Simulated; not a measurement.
## Sensitivity of the gradients in AlN with vanadium replacing Al to the input

Cell: a supercell of AlN (wurtzite type, P6_3mc) built from an entry of the Crystallography Open Database (COD), with the ions relaxed around the defect (PBE).

```
CELL_PARAMETERS angstrom
6.22600 0.00000 0.00000
-3.11300 5.39187 0.00000
0.00000 0.00000 9.96200
ATOMIC_POSITIONS crystal
V 0.16667 0.33333 0.99571
Al 0.16667 0.33333 0.50035
Al 0.16223 0.83111 0.00260
Al 0.16602 0.83301 0.49973
Al 0.66889 0.33777 0.00260
Al 0.66699 0.33398 0.49973
Al 0.66889 0.83111 0.00260
Al 0.66699 0.83301 0.49973
Al 0.33504 0.16496 0.25148
Al 0.33394 0.16606 0.74574
Al 0.33504 0.67008 0.25148
Al 0.33394 0.66789 0.74574
Al 0.82992 0.16496 0.25148
Al 0.83211 0.16606 0.74574
Al 0.83333 0.66667 0.25230
Al 0.83333 0.66667 0.74897
N 0.16667 0.33333 0.18680
N 0.16667 0.33333 0.69273
N 0.16632 0.83316 0.19134
N 0.16647 0.83323 0.69142
N 0.66684 0.33368 0.19134
N 0.66677 0.33353 0.69142
N 0.66684 0.83316 0.19134
N 0.66677 0.83323 0.69142
N 0.33294 0.16706 0.44124
N 0.33404 0.16596 0.94061
N 0.33294 0.66588 0.44124
N 0.33404 0.66808 0.94061
N 0.83412 0.16706 0.44124
N 0.83192 0.16596 0.94061
N 0.83333 0.66667 0.44187
N 0.83333 0.66667 0.94082
```

Atoms are numbered from 1 in the order listed; like atoms form one site, named after its first atom.

Reference run. The numbers come from a DFT calculation (PBE, plane waves and PAW, scalar-relativistic, collinear spin, 420 eV cutoff, Γ-centred 4×4×2 k-points, Fermi–Dirac smearing 0.01 eV, cell charge +1). Start moments as typed (μB): 1 on each V, none on the rest.

**Question.** The input is changed as follows: `scf.occupations.method`: fermi_dirac → methfessel_paxton; `scf.occupations.width`: 0.01 → 0.1; `magnetization`: {spin_polarized: true} → not typed; `hamiltonian.xc`: pbe → lda. What happens to V_zz (10²¹ V/m²) and η?

**Answer.** 

```json
{"site": "V", "atom": "1", "V_zz reference": "0.39", "η reference": "0.00", "V_zz changed": "0.30", "η changed": "0.00"}
{"site": "Al3", "atom": "3", "V_zz reference": "0.99", "η reference": "0.94", "V_zz changed": "1.03", "η changed": "0.94"}
{"site": "Al9", "atom": "9", "V_zz reference": "1.04", "η reference": "0.29", "V_zz changed": "1.08", "η changed": "0.29"}
{"site": "Al10", "atom": "10", "V_zz reference": "2.09", "η reference": "0.07", "V_zz changed": "2.14", "η changed": "0.07"}
{"site": "N17", "atom": "17", "V_zz reference": "0.17", "η reference": "0.00", "V_zz changed": "0.062", "η changed": "0.00"}
{"site": "N18", "atom": "18", "V_zz reference": "0.35", "η reference": "0.00", "V_zz changed": "0.34", "η changed": "0.00"}
{"site": "N19", "atom": "19", "V_zz reference": "0.092", "η reference": "0.67", "V_zz changed": "0.097", "η changed": "0.49"}
{"site": "N20", "atom": "20", "V_zz reference": "0.12", "η reference": "0.69", "V_zz changed": "0.11", "η changed": "0.83"}
{"site": "N25", "atom": "25", "V_zz reference": "0.29", "η reference": "0.36", "V_zz changed": "0.28", "η changed": "0.35"}
{"site": "N26", "atom": "26", "V_zz reference": "-0.29", "η reference": "0.88", "V_zz changed": "0.32", "η changed": "0.80"}
{"site": "N31", "atom": "31", "V_zz reference": "0.083", "η reference": "0.00", "V_zz changed": "0.069", "η changed": "0.00"}
{"site": "N32", "atom": "32", "V_zz reference": "-0.23", "η reference": "0.00", "V_zz changed": "-0.25", "η changed": "0.00"}
```

The largest change of V_zz along a kept axis is on N17, from 0.17 to 0.062. In per cent, |V_zz| changes by +2 on Al (all sites that start above 2). On N26 the largest principal value lies along another axis in the second run, so the two V_zz can't be compared directly. The table leaves out 4 of the 16 sites, with |V_zz| up to 0.89; their tensors move by 0.01 at most along any direction. The statements above cover all sites. At these positions, which the reference run relaxed to, the changed run has forces up to 0.3 eV/Å, so its atoms aren't at their own equilibrium. The absolute magnetisation of the cell goes from 1.2 to 0.0 μB. In the changed run spin polarisation is off in a crystal that carries moments, so its values aren't converged ones.

On the reference run: The defect repeats with the cell of 32 atoms, so it feels its images: sites between two images don't show the values beside a lone defect, and zeros or small values of η there can come from the images' arrangement. Al and N carry a gradient in the pure host already, so the values there aren't the defect's effect alone. The centre was started off its lattice site, so that it could distort. A uniform background compensates the cell's charge. The defect cell has no gap above 0.1 eV on its mesh, so the values can hang on the smearing and the k-mesh. The cell keeps the host's lattice, and with the defect in it the PBE pressure is 7 GPa (in a charged cell this depends on the convention for the mean potential).

Of two timed runs behind this (inputs of 32 atoms), the shorter needed 8.2 s of wall time and the longer 70 s, on 4 threads of AMD EPYC 7B13 (Zen 3). Launch command: `dft run input.yaml --threads 4 --pin off --max-ram 8192MiB --backend cpu --events-out ev --progress --plain --runs-dir out`. The machines were shared with other jobs. The program was a development build.
